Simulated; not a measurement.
# BiSe under changes of volume

One of the cells (26.865 Å³/atom); the others are scaled copies at fixed shape and fractional positions:

```
CELL_PARAMETERS angstrom
0.00000 2.99500 2.99500
2.99500 0.00000 2.99500
2.99500 2.99500 0.00000
ATOMIC_POSITIONS crystal
Bi 0.00000 0.00000 0.00000
Se 0.50000 0.50000 0.50000
```

Measurements of this composition are mostly on another form, of space group No. 164.

- Program: an electronic-structure code
- Functional: LDA
- Potentials or basis: built-in PAW
- Cutoff: 420 eV (not typed: the program's choice for these potentials)
- k mesh: 8 × 8 × 8
- Occupations: fermi-dirac, width 0.05 eV
- Spin: no spin polarisation

```tsv
volume (Å³/atom)	energy over the lowest point (meV/atom)	pressure (GPa)
25.253	?	?
25.791	19.01	4.2
26.328	7.50	2.6
26.865	1.35	1.1
27.403	0.00	-0.3
27.940	2.97	-1.5
28.477	9.85	-2.6
```

Q: What does the run at 25.253 Å³/atom give?

A: Energy over the lowest point 36.43 meV/atom; pressure 6.1 GPa.

Worked out: A Birch-Murnaghan fit of order 3 (a polynomial in V^(-2/3)) to the other rows has its minimum at 27.29 Å³/atom with B0 = V·E''(V) = 67 GPa and B' = 4.4. It gives 36.50 meV/atom at 25.253 Å³/atom, against the run's 36.43, and -dE/dV = 6.2 GPa, against 6.1.

Energies are extrapolated to zero smearing.

Caveats: the PAW data sets come from PBE, with cores solved anew for the run's functional, which leaves a small shift of forces and pressure.

Time and hardware: 7 timed runs behind this (LDA single point; inputs of 2 atoms) took 0.92 to 1.8 s of wall time each (median 1.3 s), on 2 threads of Arm Neoverse V2. Launch command: `dft run input.yaml --threads 2 --pin off --max-ram 5632MiB --backend cpu --events-out ev --progress --plain --runs-dir out`. The hosts were shared, so the times are rough. The program was a development build.
